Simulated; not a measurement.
# TiNi (P4/mmm): notebook

Runs on TiNi. Level: PBEsol. Tasks: single point.

Everything below comes from runs of the program. Logs are shortened: lines on timing, memory, paths and dates and some standing lists are left out, and cuts for length are marked.

## Step 1: The structure

The structure is tetragonal, space group P4/mmm (No. 123). The conventional cell has a = 2.736 Å, b = 2.736 Å, c = 3.581 Å, α = 90.00°, β = 90.00°, γ = 90.00°. Ni (site symmetry 4/mmm) has 8 Ti at 2.64 Å and 4 Ni at 2.74 Å as nearest neighbours. Around Ti (site symmetry 4/mmm) lie 8 Ni at 2.64 Å and 4 Ti at 2.74 Å.

The cell comes from a database or a generator and needn't be the stable form of this composition.

## Step 2: Single point, PBEsol, collinear spin, ferromagnetic start

The input, input.yaml:

```yaml
crystal:
  lattice:
    - [2.735803, 0.0, 0.0]
    - [0.0, 2.735803, 0.0]
    - [0.0, 0.0, 3.58141]
  atoms:
    - { symbol: Ni, position: [0.0, 0.0, 0.0], spin: 0.5 }
    - { symbol: Ti, position: [0.5, 0.5, 0.5], spin: 0.5 }
hamiltonian:
  xc: pbesol
  pseudopotentials: { kind: paw }
magnetization:
  spin_polarized: true
  initial_magnetization: 1.0
  spin_locking: { lock_magnetization: hard }
kpoints:
  mp_grid: { grid: [8, 8, 6] }
scf:
  occupations: { method: fermi_dirac, width: 0.05 }
  lower_state_search: "off"
output:
  forces: true
  stress: true
  eigenvalues: true
```

Potentials or basis: built-in PAW.

Run with:

```
> dft run input.yaml --threads 2 --pin off --max-ram 5632MiB --backend cpu --events-out ev --progress --plain --runs-dir out
```

Output:

```text
Warning: output.stress: scf.convergence.dr2_threshold = 1e-7 eV (the SCF's general default) is looser than the 2e-10 eV advised for a printed stress (1e-10 eV for each atom of the cell: 2). What an SCF threshold leaves in a stress goes as its square root, and in the free energy as the threshold itself, and one threshold admits the most on a small cell: of the crystals measured, under no hybrid functional and no lock of the moments, on runs that ended without the residual-converged pass, on stresses that held no estimate of that error, the worst erred by over 100 MPa in a component at 1e-7 eV an atom and by under 5 at 1e-10. Set scf.convergence.dr2_threshold to 2e-10 eV or tighter. The threshold is an SCF's pass mark: one that does not reach it within its budget of iterations ends unconverged, or closes short of it on a stop that the run arms, and scf.convergence.dr2_threshold's page says what that costs each kind of run
Warning: RAYON_NUM_THREADS=2 ignored (pool sized by the plan → 2); use --threads N
Engine: dft, aarch64-unknown-linux-gnu
Pseudopotentials: kind: paw
Pseudopotential: Ni, paw, valence charge 18, recommended cutoff 420 eV (normal), Ni.paw
Pseudopotential: Ti, paw, valence charge 12, recommended cutoff 420 eV (normal), Ti.paw
Functional definition: PBEsol
  exchange = pbesol_x
  correlation = pbesol_c
Crystal: 2 atoms, lattice volume = 26.805 Å³
Basis set: ecut = 420 eV, 535 PW (Γ), exchange–correlation on 40×40×48 points (8 copies of the dense FFT grid, shifted against one another)
Bands: 20, of which v1, the nominal top of the filled ones, is band 15 counted from 1 (14 counted from 0)
Symmetry: 16 space group operations
Space group: P4/mmm (ITA 123), of the structure as read, at distance tolerance 3.0e-5 Å
Magnetic group: BNS 123.339 (UNI 999), of the structure as read, at distance tolerance 3.0e-5 Å
k-points: 60 of 384
Non-local potential: Ni, projectors of the file, l = 0: 3, l = 1: 2, l = 2: 3, l = 3: 1
Non-local potential: Ti, projectors of the file, l = 0: 3, l = 1: 2, l = 2: 3, l = 3: 1
PAW form: soft (Blöchl's): semilocal exchange-correlation on the pseudo side does not see the compensation charge
PAW frozen core: Ni, regenerated for the run's functional, and the local potential with it (the file was generated under x = pbe(κ = 0.804, μ = 0.2195149727645171), c = pbe(β = 0.06672455060314922))
PAW frozen core: Ti, regenerated for the run's functional, and the local potential with it (the file was generated under x = pbe(κ = 0.804, μ = 0.2195149727645171), c = pbe(β = 0.06672455060314922))
PAW one-centre angular grid: Ni, 590 points (default); XC on 64 Gauss nodes
PAW one-centre angular grid: Ti, 590 points (default); XC on 64 Gauss nodes
Initial density: superposition of atomic densities (chi_scale 0.1, normalization cell)
Starting moments: Σ|m| = 1 μB on 2 of 2 sites
Initial wavefunctions: pseudopotential atomic-orbital guess
Functional: x = pbesol(κ = 0.804, μ = 0.12345679012345678), c = pbesol(β = 0.046)
SCF iter   1: F=—  HF=-8280.160809 eV  |F-HF|=—  |Δ(HF+E_count)|=         —  Δρ=7.39e-2 (↑5.68e-2 ↓7.39e-2)  dr2=5.44e0  dr2_m=9.12e-2  M=1.000 μB ∫|m|=1.000 μB  β_m=0.30  ethr=3.10e-3  ⟨swp⟩=3.4  Hψ=8969  notcnv=0
preconditioner: auto → none  [metal: Δε(μ)=0.015 eV  Ē_g=5.915 eV  σ=0.050 eV  W_gap=0.07  n_scr=6 (ndim 8)  ℏωp=26.8 eV  f_vac=0.000  D(μ)=2.42/eV (n_scr^D=28)  sad-step TF]
SCF iter   2: F=—  HF=-8279.754275 eV  |F-HF|=—  |Δ(HF+E_count)|=   4.07e-1  Δρ=5.31e-2 (↑5.19e-2 ↓5.31e-2)  dr2=1.63e0  dr2_m=1.70e-2  M=1.000 μB ∫|m|=1.000 μB  β_m=0.26  ethr=3.10e-3  ⟨swp⟩=2.5  Hψ=4956  notcnv=0  defer=20
SCF iter   3: F=—  HF=-8279.519086 eV  |F-HF|=—  |Δ(HF+E_count)|=   2.35e-1  Δρ=2.45e-2 (↑1.31e-2 ↓2.45e-2)  dr2=3.93e-1  dr2_m=2.08e-2  M=1.000 μB ∫|m|=1.000 μB  β_m=0.29  ethr=3.10e-3  ⟨swp⟩=2.0  Hψ=4167  notcnv=0  defer=16
SCF iter   4: F=—  HF=-8279.489152 eV  |F-HF|=—  |Δ(HF+E_count)|=   2.99e-2  Δρ=9.69e-3 (↑5.31e-3 ↓9.69e-3)  dr2=2.71e-2  dr2_m=8.30e-3  M=1.000 μB ∫|m|=1.000 μB  β_m=0.50  ethr=1.31e-3  ⟨swp⟩=2.0  Hψ=3286  notcnv=0  defer=12
SCF iter   5: F=—  HF=-8279.494376 eV  |F-HF|=—  |Δ(HF+E_count)|=   5.22e-3  Δρ=4.64e-3 (↑2.07e-3 ↓4.64e-3)  dr2=4.95e-3  dr2_m=2.16e-3  M=1.000 μB ∫|m|=1.001 μB  β_m=0.65  ethr=9.05e-5  ⟨swp⟩=2.7  Hψ=4228  notcnv=0  defer=13
SCF iter   6: F=—  HF=-8279.496241 eV  |F-HF|=—  |Δ(HF+E_count)|=   1.86e-3  Δρ=1.39e-3 (↑1.11e-3 ↓1.39e-3)  dr2=1.37e-4  dr2_m=3.60e-4  M=1.000 μB ∫|m|=1.001 μB  β_m=0.75  ethr=1.65e-5  ⟨swp⟩=2.0  Hψ=3964  notcnv=0  defer=13
SCF iter   7: F=—  HF=-8279.496397 eV  |F-HF|=—  |Δ(HF+E_count)|=   1.56e-4  Δρ=1.03e-3 (↑2.56e-4 ↓1.03e-3)  dr2=2.84e-4  dr2_m=4.38e-5  M=1.000 μB ∫|m|=1.001 μB  β_m=0.85  ethr=4.58e-7  ⟨swp⟩=2.0  Hψ=3778  notcnv=0  defer=13
SCF iter   8: F=—  HF=-8279.496395 eV  |F-HF|=—  |Δ(HF+E_count)|=   1.20e-6  Δρ=3.03e-4 (↑1.77e-4 ↓3.03e-4)  dr2=5.68e-5  dr2_m=5.17e-6  M=1.000 μB ∫|m|=1.001 μB  β_m=0.87  ethr=4.58e-7  ⟨swp⟩=2.2  Hψ=3176  notcnv=0  defer=13
SCF iter   9: F=—  HF=-8279.496398 eV  |F-HF|=—  |Δ(HF+E_count)|=   2.47e-6  Δρ=1.82e-4 (↑1.82e-4 ↓1.75e-4)  dr2=3.42e-5  dr2_m=2.20e-7  M=1.000 μB ∫|m|=1.001 μB  β_m=0.85  ethr=1.89e-7  ⟨swp⟩=1.9  Hψ=2831  notcnv=0  defer=13
SCF iter  10: F=—  HF=-8279.496396 eV  |F-HF|=—  |Δ(HF+E_count)|=   1.84e-6  Δρ=4.26e-5 (↑3.31e-5 ↓4.26e-5)  dr2=1.61e-6  dr2_m=4.16e-8  M=1.000 μB ∫|m|=1.001 μB  β_m=0.84  ethr=1.14e-7  ⟨swp⟩=1.0  Hψ=2396  notcnv=0  defer=13
SCF iter  11: F=—  HF=-8279.496396 eV  |F-HF|=—  |Δ(HF+E_count)|=  5.69e-10  Δρ=2.98e-5 (↑2.83e-5 ↓2.98e-5)  dr2=6.89e-7  dr2_m=6.12e-9  M=1.000 μB ∫|m|=1.001 μB  β_m=0.66  ethr=5.37e-9  ⟨swp⟩=1.8  Hψ=2815  notcnv=0  defer=13
iter 12 did not close the SCF: its close was put off for a magnetic moment that had not settled (scf_convergence_deferred on its scf_iter line)
SCF iter  12: F=-8279.496396 eV  HF=-8279.496396 eV  |F-HF|=5.35e-9  |Δ(HF+E_count)|=   4.05e-8  Δρ=5.25e-6 (↑5.25e-6 ↓3.28e-6)  dr2=8.49e-9  dr2_m=2.51e-9  M=1.000 μB ∫|m|=1.001 μB  β_m=0.64  ethr=3.33e-10  ⟨swp⟩=3.5  Hψ=8758  notcnv=0
SCF iter  13: F=-8279.496396 eV  HF=-8279.496396 eV  |F-HF|=8.91e-11  |Δ(HF+E_count)|=   1.50e-9  Δρ=2.25e-6 (↑2.25e-6 ↓1.43e-6)  dr2=6.61e-10  dr2_m=6.88e-10  M=1.000 μB ∫|m|=1.001 μB  ethr=2.83e-11  ⟨swp⟩=2.0  Hψ=6943  notcnv=0
SCF 1 converged in 13 iterations: F = -8279.496396 eV  dr2 = 6.61e-10
SCF converged after 13 iterations
Stability checked in part: among states of this total moment the steps that led to this state did not find it unstable. No probe was made; neither looks for a lower state of another moment (fixed_total_moment; see scf.lower_state_search)
Magnetization: 1.0000 μB (15.5000 up, 14.5000 down)
Absolute magnetization: 1.0013 μB (∫|ρ↑−ρ↓|, with the PAW one-centre terms)
Spin contamination: 0.0031 ħ² per cell (⟨S²⟩ above its minimum at these occupations)
Per-site moments (μB) at R_I (Å): [(0.30726789922438275, 1.0873842251019563), (0.5365447200842038, 1.0873842251019563)]
Free energy (F): -8279.496396 eV
Harris-Foulkes:  -8279.496396 eV  (|F-HF|=8.91e-11)
Internal energy: -8279.478037 eV  (E = F + TS)
E sigma→0 (E₀):  -8279.487217 eV
Entropy (-TS):   -0.018359 eV (-9.179 meV/atom)
Fermi energy:    15.990082 (↑ 16.132750, ↓ 15.847413) eV
--- Per-component energies (eV) ---
  E_band       = -450.116053
  E_kinetic    = 556.622679
  E_local      = -4594.618739  (includes V_loc(G=0)·N_el)
  E_nonlocal   = 643.400435
  E_hartree    = 1934.258573
  E_xc         = -182.069263
  E_vxc        = -232.015186  (∫ρ·V_xc dr)
  E_paw        = -2616.247139  (= ΣΔE_a)
  E_vpaw       = -692.022933  (= ΣTr[D̂ρ^β])
  E_aug_tail   = 0.000616  (compensation charges beyond the density's cutoff)
  E_ewald      = -4021.161872
  E_core_change = 0.336673  (= ΣΔE_core)
  E_smearing   = -0.018359  (= −TS)
  E_closure    = 0.000000  (closes the sum)
  Σ components = -8279.496396   (vs F -8279.496396, Δ=0.00e0)
--- Forces (eV/Å), atoms counted from 1 ---
  atom   1  Ni    -0.00000000     0.00000000     0.00000000
  atom   2  Ti     0.00000000    -0.00000000    -0.00000000
  max |Σ_I F_I| component: 5.38e-29 eV/Å
--- Stress (GPa, compression-positive) ---
       -3.835560      -0.000000       0.000000
       -0.000000      -3.835560      -0.000000
        0.000000      -0.000000      -7.044354
  P = ⅓ Tr σ = -4.9052 GPa (-49.052 kbar)
--- Band table (eV; the first three rows and the last of 120) ---
  k-point 0 ↑: bands = ["-87.2422", "-47.7926", "-47.7395", "-47.7395", "-40.7580", "-17.0861", "-16.7964", "-16.7964", "8.2634", "11.9383", "12.3695", "14.0615", "14.0615", "14.7233", "15.3823", "16.4578", "18.7941", "18.7941", "19.2693", "19.7239"]
  k-point 1 ↑: bands = ["-87.2422", "-47.7932", "-47.7395", "-47.7395", "-40.7566", "-17.1020", "-16.7962", "-16.7962", "8.6385", "12.0224", "12.4894", "14.1138", "14.1138", "14.7383", "15.2192", "16.0619", "18.5288", "18.5288", "18.8670", "19.2457"]
  k-point 2 ↑: bands = ["-87.2421", "-47.7945", "-47.7395", "-47.7395", "-40.7536", "-17.1336", "-16.7957", "-16.7957", "9.6756", "12.0365", "12.7830", "14.2313", "14.2313", "14.7687", "14.8399", "14.8864", "17.9123", "18.0329", "18.0329", "19.1980"]
  k-point 59 ↓: bands = ["-86.8897", "-47.4549", "-47.4352", "-47.4352", "-40.0810", "-16.7797", "-16.7797", "-16.5680", "13.0899", "13.6080", "13.6080", "13.6767", "14.7353", "14.7353", "14.7762", "15.5258", "19.0525", "20.8468", "23.1083", "24.7019"]
```

It took 2.6 s on 2 threads of Arm Neoverse V2, shared host; peak memory 0.32 GiB.

Results:

```
Free energy     : -8279.4964 eV
Pressure        : -4.9 GPa
Net moment      : 1.00 μB per cell
Absolute moment : 1.00 μB per cell
Site moments    : Ni +0.31; Ti +0.54 μB
```

Caveat: the total moment is fixed, so each spin has its own Fermi level; the PAW data sets come from PBE, with cores solved anew for the run's functional, which leaves a small shift of forces and pressure; the thresholds are loose for stress.

## Step 3: Single point, PBEsol, collinear spin, ferromagnetic start

input.yaml: that of step 2 with these lines changed.

```diff
@@ -6,4 +6,4 @@
   atoms:
-    - { symbol: Ni, position: [0.0, 0.0, 0.0], spin: 0.5 }
-    - { symbol: Ti, position: [0.5, 0.5, 0.5], spin: 0.5 }
+    - { symbol: Ni, position: [0.0, 0.0, 0.0], spin: 0.75 }
+    - { symbol: Ti, position: [0.5, 0.5, 0.5], spin: 0.75 }
 hamiltonian:
@@ -13,3 +13,3 @@
   spin_polarized: true
-  initial_magnetization: 1.0
+  initial_magnetization: 1.5
   spin_locking: { lock_magnetization: hard }
```

Potentials or basis: built-in PAW.

Run with:

```
> dft run input.yaml --threads 2 --pin off --max-ram 5632MiB --backend cpu --events-out ev --progress --plain --runs-dir out
```

Run time: 2.6 s. Hardware: 2 threads of Arm Neoverse V2, shared host; peak memory 0.32 GiB.

The run converged. Its results:

```
Free energy     : -8279.3864 eV
Pressure        : -3.4 GPa
Net moment      : 1.50 μB per cell
Absolute moment : 1.50 μB per cell
Site moments    : Ni +0.44; Ti +0.79 μB
```

Stress tensor (GPa, compression positive):
```
-1.99  0.00  0.00
 0.00 -1.99  0.00
 0.00  0.00 -6.31
```

Caveat: the total moment is fixed, so each spin has its own Fermi level; the PAW data sets come from PBE, with cores solved anew for the run's functional, which leaves a small shift of forces and pressure; the thresholds are loose for stress.

[end of part 1 of 2]
